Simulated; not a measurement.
# ZrN (Fm-3m): further runs, part 2 of 2

The steps go on from the part before.

**5. Band structure, PBEsol**

Contents of input.yaml:

```yaml
crystal:
  lattice:
    - [0.0, 2.3, 2.3]
    - [2.3, 0.0, 2.3]
    - [2.3, 2.3, 0.0]
  atoms:
    - { symbol: Zr, position: [0.5, 0.5, 0.5] }
    - { symbol: "N", position: [0.0, 0.0, 0.0] }
kpoints:
  mp_grid: { grid: [7, 7, 7] }
  band_path:
    path:
      - [0.0, 0.0, 0.0]
      - [0.5, 0.0, 0.5]
      - [0.5, 0.25, 0.75]
      - [0.375, 0.375, 0.75]
      - [0.0, 0.0, 0.0]
      - [0.5, 0.5, 0.5]
      - [0.625, 0.25, 0.625]
      - [0.5, 0.25, 0.75]
    npoints: 10
scf:
  occupations: { method: fermi_dirac, width: 0.05 }
hamiltonian:
  xc: pbesol
  pseudopotentials: { kind: all_electron, lapw: { basis_error: 0.001 } }
output:
  forces: true
  stress: true
  eigenvalues: true
```

Potentials or basis: all-electron LAPW, scalar-relativistic.

The run is started by

```
$ dft run input.yaml --threads 1 --pin off --max-ram 3072MiB --backend cpu --events-out ev --progress --plain --runs-dir out
```

The program printed:

```text
Warning: RAYON_NUM_THREADS=1 ignored (pool sized by the plan → 1); use --threads N
LAPW: plane waves up to 8.582 Å⁻¹, error target 1.0e-3 eV per atom; small_component_spin mean_spin; N in spheres of 1.056 Å, 7 of its electrons in bands, Dirac shells []; Zr in spheres of 1.244 Å, 30 of its electrons in bands, Dirac shells [] (how accurate: hamiltonian.pseudopotentials.lapw.basis_error, Limitations)
Engine: dft, aarch64-unknown-linux-gnu
Pseudopotentials: kind: all_electron
Pseudopotential: Zr, LAPW, valence charge 30, lapw/all_electron/scalar/gaussian/Zr, Koelling and Harmon's equation, gaussian nucleus
Pseudopotential: N, LAPW, valence charge 7, lapw/all_electron/scalar/gaussian/N, Koelling and Harmon's equation, gaussian nucleus
Functional definition: PBEsol
  exchange = pbesol_x
  correlation = pbesol_c
Crystal: 2 atoms, lattice volume = 24.334 Å³
Basis set: ecut = 280.61615022689875 eV, 259 PW (Γ), exchange–correlation at level 2
Bands: 23, of which v1, the nominal top of the filled ones, is band 19 counted from 1 (18 counted from 0)
Symmetry: 48 space group operations
Space group: Fm-3m (ITA 225), of the structure as read, at distance tolerance 2.9e-5 Å
k-points: 20 of 343
Non-local potential: Zr, projectors of the file, none
Non-local potential: N, projectors of the file, none
Initial density: superposition of atomic densities (chi_scale 0.1, normalization cell, long waves kept (reshape's long-wave potential 0.00 eV rms))
Initial wavefunctions: plane waves of lowest kinetic energy (no species holds an atomic orbital)
Functional: x = pbesol(κ = 0.804, μ = 0.12345679012345678), c = pbesol(β = 0.046)
iter 1 solved again at ethr=1.10e-2 eV; its pass at ethr=1.00e-1 eV (dr2=4.08e0 eV) is discarded
SCF iter   1: F=—  HF=-99362.236393 eV  |F-HF|=—  |Δ(HF+E_count)|=         —  Δρ=1.12e-1  dr2=4.08e0  ethr=1.10e-2  ⟨swp⟩=2.0  Hψ=3069  notcnv=0
preconditioner: auto → Kerker (q_TF=auto, 2.926 Å⁻¹)  [metal: Δε(μ)=0.025 eV  Ē_g=19.344 eV  σ=0.050 eV  W_gap=0.12  n_scr=14 (ndim 8)  ℏωp=29.2 eV  f_vac=0.000  D(μ)=1.32/eV (n_scr^D=14)]
iter 2 solved again at ethr=1.36e-4 eV; its pass at ethr=1.10e-2 eV (dr2=5.02e-2 eV) is discarded
SCF iter   2: F=—  HF=-99360.504725 eV  |F-HF|=—  |Δ(HF+E_count)|=    1.73e0  Δρ=1.77e-2  dr2=5.00e-2  ethr=1.36e-4  ⟨swp⟩=2.0  Hψ=2292  notcnv=0
preconditioner: auto → none  [insulator: Δε(μ)=0.207 eV  Ē_g=18.695 eV  σ=0.050 eV  W_gap=0.62  n_scr=14 (ndim 8)  ℏωp=29.2 eV  f_vac=0.000  D(μ)=0.65/eV (n_scr^D=0)  ε∞_Penn≈3.4]
SCF iter   3: F=—  HF=-99360.391423 eV  |F-HF|=—  |Δ(HF+E_count)|=   1.13e-1  Δρ=1.22e-2  dr2=4.56e-2  ethr=1.35e-4  ⟨swp⟩=2.7  Hψ=1475  notcnv=0
SCF iter   4: F=—  HF=-99360.374920 eV  |F-HF|=—  |Δ(HF+E_count)|=         —  Δρ=3.48e-4  dr2=2.48e-5  ethr=1.23e-4  ⟨swp⟩=2.0  Hψ=1381  notcnv=0
the basis was enlarged: its passes take 123.4 KiB over the memory plan, 1 of 1 planned eigensolver slots
SCF iter   5: F=—  HF=-99360.374843 eV  |F-HF|=—  |Δ(HF+E_count)|=   7.71e-5  Δρ=1.38e-4  dr2=4.04e-6  ethr=6.70e-8  ⟨swp⟩=3.0  Hψ=1465  notcnv=0
SCF iter   6: F=—  HF=-99360.374842 eV  |F-HF|=—  |Δ(HF+E_count)|=   1.65e-6  Δρ=4.90e-5  dr2=7.41e-7  ethr=1.09e-8  ⟨swp⟩=2.0  Hψ=1385  notcnv=0
SCF iter   7: F=-99360.374841 eV  HF=-99360.374841 eV  |F-HF|=6.11e-10  |Δ(HF+E_count)|=   2.38e-7  Δρ=1.77e-6  dr2=4.19e-10  ethr=2.00e-9  ⟨swp⟩=2.0  Hψ=1385  notcnv=0
SCF 1 converged in 7 iterations: F = -99360.374841 eV  dr2 = 4.19e-10
NSCF: frozen V_eff on 71 k-points
SCF converged after 7 iterations
Free energy (F): -99360.374841 eV
Harris-Foulkes:  -99360.374841 eV  (|F-HF|=6.11e-10)
Internal energy: -99360.368858 eV  (E = F + TS)
E sigma→0 (E₀):  -99360.371850 eV
Entropy (-TS):   -0.005983 eV (-2.992 meV/atom)
Fermi energy:    19.237453 eV
--- Per-component energies (eV) ---
  E_band       = -4733.870483
  E_kinetic    = 102564.224481
  E_xc         = -3238.270776
  E_electrostatic = -198686.322564  (all electrons and nuclei)
  E_smearing   = -0.005983  (= −TS)
  E_closure    = 0.000000  (closes the sum)
  E_atoms      = -99340.076241  (free atoms, spherical and without spin; not in F)
  Σ components = -99360.374841   (vs F -99360.374841, Δ=0.00e0)
  Basis errors (estimates in eV, not in F): energy 3.5e-4 per atom: plane waves 3.2e-4 (1.8e-4 summed), levels above the bands 1.9e-25, relativity 7.5e-9, radial functions 3.4e-5, core shells 2.6e-14; eigenvalues (radial functions only) 1.1e-6; not estimated: angular momenta, meshes, grids; target (lapw.basis_error) 1.0e-3; muffin-tin radii N 1.056 Å, Zr 1.244 Å
--- Forces (eV/Å), atoms counted from 1 ---
  atom   1  Zr     0.00000000     0.00000000     0.00000000
  atom   2  N      0.00000000    -0.00000000    -0.00000000
  max |Σ_I F_I| component: 8.05e-31 eV/Å
--- Stress (GPa, compression-positive) ---
       -7.632656      -0.000000      -0.000000
       -0.000000      -7.632656       0.000000
       -0.000000       0.000000      -7.632656
  P = ⅓ Tr σ = -7.6327 GPa (-76.327 kbar)
--- Band table (eV; the first three rows and the last of 20) ---
  k-point 0: bands = ["-379.7196", "-356.7773", "-292.8481", "-292.8481", "-292.8481", "-150.2799", "-150.2799", "-150.2765", "-150.2765", "-150.2765", "-30.3843", "-8.0431", "-8.0431", "-8.0431", "2.9037", "16.4528", "16.4528", "16.4528", "18.6686", "18.6686", "18.6686", "20.6306", "20.6306"]
  k-point 1: bands = ["-379.7196", "-356.7773", "-292.8481", "-292.8481", "-292.8481", "-150.2799", "-150.2799", "-150.2765", "-150.2765", "-150.2765", "-30.3587", "-8.2788", "-8.0609", "-8.0609", "3.2980", "15.0514", "15.5109", "15.5109", "19.1009", "19.2208", "19.2208", "21.9429", "21.9429"]
  k-point 2: bands = ["-379.7196", "-356.7773", "-292.8481", "-292.8481", "-292.8481", "-150.2799", "-150.2799", "-150.2765", "-150.2765", "-150.2765", "-30.3007", "-8.7695", "-8.1003", "-8.1003", "4.1999", "12.9949", "14.2416", "14.2416", "19.9743", "20.5154", "20.5154", "24.3619", "24.3619"]
  k-point 19: bands = ["-379.7196", "-356.7773", "-292.8481", "-292.8481", "-292.8481", "-150.2799", "-150.2799", "-150.2765", "-150.2765", "-150.2765", "-30.2054", "-8.7186", "-8.7041", "-8.3654", "4.1124", "13.4461", "14.3246", "14.3502", "19.4950", "20.8751", "23.3418", "23.8656", "25.1175"]
```

bands.tsv:

```text
# k_distance	band_0	band_1	band_2	band_3	band_4	band_5	band_6	band_7	band_8	band_9	band_10	band_11	band_12	band_13	band_14	band_15	band_16	band_17	band_18	band_19	band_20	band_21	band_22
# fermi_ev = 19.237453
[... 81 lines left out ...]
6.434541	-398.957094	-376.014703	-312.085507	-312.085507	-312.085507	-169.517350	-169.517348	-169.513971	-169.513970	-169.513968	-49.439516	-27.938576	-27.898950	-27.689280	-15.186740	-5.559898	-4.896698	-4.882254	0.599137	1.112138	4.359844	4.422326	5.695030
6.482833	-398.957094	-376.014703	-312.085507	-312.085507	-312.085507	-169.517350	-169.517349	-169.513971	-169.513971	-169.513968	-49.439386	-27.917422	-27.917422	-27.693346	-15.185678	-5.560653	-4.891035	-4.891035	0.853277	0.853277	4.367162	4.416924	5.692835
```

Wall time 8.1 s (1 thread of Arm Neoverse V2, shared host); peak memory 0.24 GiB.

Results:

* Free energy: -99360.3748 eV
* Pressure: -7.6 GPa
* Band gap along the path: none (metal or under the smearing width)

Levels at the corners of the path, in eV from the Fermi level:
```tsv
point	band 15	band 16	band 17	band 18	band 19	band 20	band 21	band 22	band 23
Γ	-16.33	-2.78	-2.78	-2.78	-0.57	-0.57	-0.57	1.39	1.39
X	-15.78	-4.72	-3.63	-3.30	-3.30	3.18	4.36	4.36	4.74
W	-15.19	-5.56	-4.89	-4.89	0.85	0.85	4.37	4.42	5.69
K	-15.23	-5.64	-4.89	-4.59	-0.87	3.23	3.50	4.96	5.54
Γ	-16.33	-2.78	-2.78	-2.78	-0.57	-0.57	-0.57	1.39	1.39
L	-14.13	-7.80	-5.81	-5.81	2.84	2.91	2.91	4.49	7.50
U	-15.23	-5.64	-4.89	-4.59	-0.87	3.23	3.50	4.96	5.54
W	-15.19	-5.56	-4.89	-4.89	0.85	0.85	4.37	4.42	5.69
```

Caveat: the k mesh is thin for a metal, which can move the energy by tens of meV per atom.

**6. Band structure, PBEsol, spin-orbit coupling, no magnetisation**

input.yaml, as its differences from that of step 5:

```diff
@@ -26,2 +26,5 @@
   pseudopotentials: { kind: all_electron, lapw: { basis_error: 0.001 } }
+magnetization:
+  noncollinear: true
+  spin_orbit: true
 output:
```

Potentials or basis: all-electron LAPW, relativistic spinors.

The run is started by

```
$ dft run input.yaml --threads 1 --pin off --max-ram 3072MiB --backend cpu --events-out ev --progress --plain --runs-dir out
```

Run time: 61 s. Hardware: 1 thread of Arm Neoverse V2, shared host; peak memory 0.37 GiB.

It converged, with:

```yaml
Free_energy: -99371.9768 eV
Pressure: -7.6 GPa
Band_gap_along_the_path: none (metal or under the smearing width)
```

Levels at the corners of the path, in eV from the Fermi level:
```
point  band 34  band 35  band 36  band 37  band 38  band 39  band 40  band 41  band 42  band 43
    Γ    -2.77    -2.77    -2.77    -0.60    -0.60    -0.60    -0.60    -0.52    -0.52     1.39
    X    -3.64    -3.35    -3.35    -3.25    -3.25     3.17     3.17     4.30     4.30     4.40
    W    -4.97    -4.82    -4.82     0.83     0.83     0.87     0.87     4.31     4.31     4.47
    K    -4.90    -4.58    -4.58    -0.87    -0.87     3.22     3.22     3.50     3.50     4.96
    Γ    -2.77    -2.77    -2.77    -0.60    -0.60    -0.60    -0.60    -0.52    -0.52     1.39
    L    -5.82    -5.81    -5.81     2.82     2.82     2.89     2.89     2.95     2.95     4.48
    U    -4.90    -4.58    -4.58    -0.87    -0.87     3.22     3.22     3.50     3.50     4.96
    W    -4.97    -4.82    -4.82     0.83     0.83     0.87     0.87     4.31     4.31     4.47
```

Caveat: the k mesh is thin for a metal, which can move the energy by tens of meV per atom.

**7. Overview**

```csv
level,potentials or basis,spin,k mesh,cutoff (eV),pressure (GPa)
RPBE,"all-electron LAPW, scalar-relativistic",off,10 × 10 × 10,281,3.0
revPBE,"all-electron LAPW, scalar-relativistic",off,10 × 10 × 10,281,1.9
BLYP,"all-electron LAPW, scalar-relativistic",off,10 × 10 × 10,280,7.5
PBEsol,"all-electron LAPW, scalar-relativistic",off,7 × 7 × 7,281,-7.6
PBEsol,"all-electron LAPW, relativistic spinors","SOC, no magnetisation",7 × 7 × 7,284,-7.6
```

Alike in all rows: task band structure; cell as given; smearing fermi-dirac 0.05 eV; basis error allowed 0.001 eV/atom.

Caveats: the k mesh is thin for a metal, which can move the energy by tens of meV per atom (some runs).

Compare energies only between runs with the same functional and basis.
